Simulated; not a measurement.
# Li2Si2O5: the band gap up the ladder of functionals

One table from this session's results is given with a row withheld; the runs are named, their logs left out.

The runs shown are made with an electronic-structure code. PAW datasets, plane waves. Calculated at 0 K for a non-magnetic cell.

## The structure to begin with

The cell was relaxed beforehand with r2SCAN.

The symmetry is Ccc2 (No. 37, orthorhombic); conventional cell a = 5.805 Å, b = 14.632 Å, c = 4.779 Å, 11.27 Å³ an atom. Near Li stand 4 O at 1.93–2.04 Å; near Si stand 4 O at 1.58–1.66 Å; near O stand 1 Si at 1.58 Å and 3 Li at 1.93–1.94 Å; near O stand 2 Si at 1.62 Å; near O stand 2 Si at 1.65–1.66 Å and 1 Li at 2.04 Å.

The structure in full:

Space group Ccc2 (No. 37). a = 5.805 Å, b = 14.632 Å, c = 4.779 Å, α = 90.00°, β = 90.00°, γ = 90.00°
```json
{"atom": "Li", "site": "8d", "symmetry": "1", "x": "0.8482", "y": "0.0573", "z": "0.4040"}
{"atom": "Si", "site": "8d", "symmetry": "1", "x": "0.6557", "y": "0.1479", "z": "0.9060"}
{"atom": "O", "site": "8d", "symmetry": "1", "x": "0.1691", "y": "0.0713", "z": "0.5012"}
{"atom": "O", "site": "4c", "symmetry": "..2", "x": "0.2500", "y": "0.2500", "z": "0.4642"}
{"atom": "O", "site": "8d", "symmetry": "1", "x": "0.0942", "y": "0.3626", "z": "0.0704"}
```

Set-up of the first run:

Input file input.yaml:

```yaml
crystal:
  lattice:
    - [2.9024720715, -7.3161160206, 0.0]
    - [2.9024720715, 7.3161160206, 0.0]
    - [0.0, 0.0, 4.7786258536]
  atoms:
    - { symbol: Li, position: [0.094507704, 0.2090905347, 0.5960024684] }
    - { symbol: Li, position: [0.2090905347, 0.094507704, 0.0960024684] }
    - { symbol: Li, position: [0.7909094653, 0.905492296, 0.0960024684] }
    - { symbol: Li, position: [0.905492296, 0.7909094653, 0.5960024684] }
    - { symbol: Si, position: [0.1963711972, 0.4921664444, 0.0939743665] }
    - { symbol: Si, position: [0.8036288028, 0.5078335556, 0.0939743665] }
    - { symbol: Si, position: [0.5078335556, 0.8036288028, 0.5939743665] }
    - { symbol: Si, position: [0.4921664444, 0.1963711972, 0.5939743665] }
    - { symbol: O, position: [0.7596593573, 0.9022291699, 0.4988176531] }
    - { symbol: O, position: [0.9022291699, 0.7596593573, 0.9988176531] }
    - { symbol: O, position: [0.5, 0.0, 0.5357912103] }
    - { symbol: O, position: [0.2403406427, 0.0977708301, 0.4988176531] }
    - { symbol: O, position: [0.0, 0.5, 0.0357912103] }
    - { symbol: O, position: [0.543230656, 0.2683612741, 0.9296425668] }
    - { symbol: O, position: [0.2683612741, 0.543230656, 0.4296425668] }
    - { symbol: O, position: [0.7316387259, 0.456769344, 0.4296425668] }
    - { symbol: O, position: [0.456769344, 0.7316387259, 0.9296425668] }
    - { symbol: O, position: [0.0977708301, 0.2403406427, 0.9988176531] }
kpoints:
  mp_grid: { grid: [6, 6, 6] }
  band_path:
    path:
      - [[0.0, 0.0, 0.0], [-0.5, 0.5, 0.0], [-0.7106526997135, 0.2893473002865, 0.0]]
      - [[-0.2893473002865, -0.2893473002865, 0.0], [0.0, 0.0, 0.0], [0.0, 0.0, -0.5], [-0.2893473002865, -0.2893473002865, -0.5]]
      - [[-0.7106526997135, 0.2893473002865, -0.5], [-0.5, 0.5, -0.5], [-0.5, 0.5, 0.0]]
      - [[0.0, 0.0, 0.0], [-0.5, -9.395148548009e-19, 0.0], [-0.5, -9.395148548009e-19, -0.5], [0.0, 0.0, -0.5], [-0.5, 0.5, -0.5]]
    npoints: 10
hamiltonian:
  xc: pbe
scf:
  occupations: { method: fermi_dirac, width: 0.02 }
  n_extra_bands: 8
output:
  forces: true
  stress: true
  eigenvalues: true
```

Among the steps run: PBE bands along the symmetry lines; Single point with r2SCAN; Single point with HSE06; PBE0 at the same geometry.

One of the session's tables, all rows but one given; the rest of the session is left out.

| level | gap (eV) |
| --- | --- |
| PBE | 5.40 |
| r2SCAN | ? |
| HSE06 | 7.13 |
| PBE0 | 7.89 |

Q: Estimate the row for r2SCAN from the others.

As computed: gap (eV): 5.95. In the column «gap (eV)» it lies between PBE (5.40) and HSE06 (7.13).

Meshes: PBE 6×6×6, r2SCAN 6×6×6, HSE06 4×4×4, PBE0 4×4×4

In words: The gap runs from 5.40 eV (PBE) to 7.89 eV (PBE0). PBE reaches 76 % of the HSE06 value, and r2SCAN 83 %. PBE0 lies 0.76 eV above HSE06, which differs from it by screening the long-range exchange.

Limits of these values: Warnings in the runs' records: stress scf threshold loose, stress exchange threshold loose.

Wall time of the runs with 18 atoms in the input: r2SCAN single point, 12 s; PBE band structure, 15 s; HSE06 single point, 2 min; PBE0 single point, 2.3 min. They ran on one NVIDIA H100 GPU, with 2 threads of AMD EPYC 7R13 (Zen 3). This isn't a like-for-like benchmark. The hosts were shared, and the program was a development build.
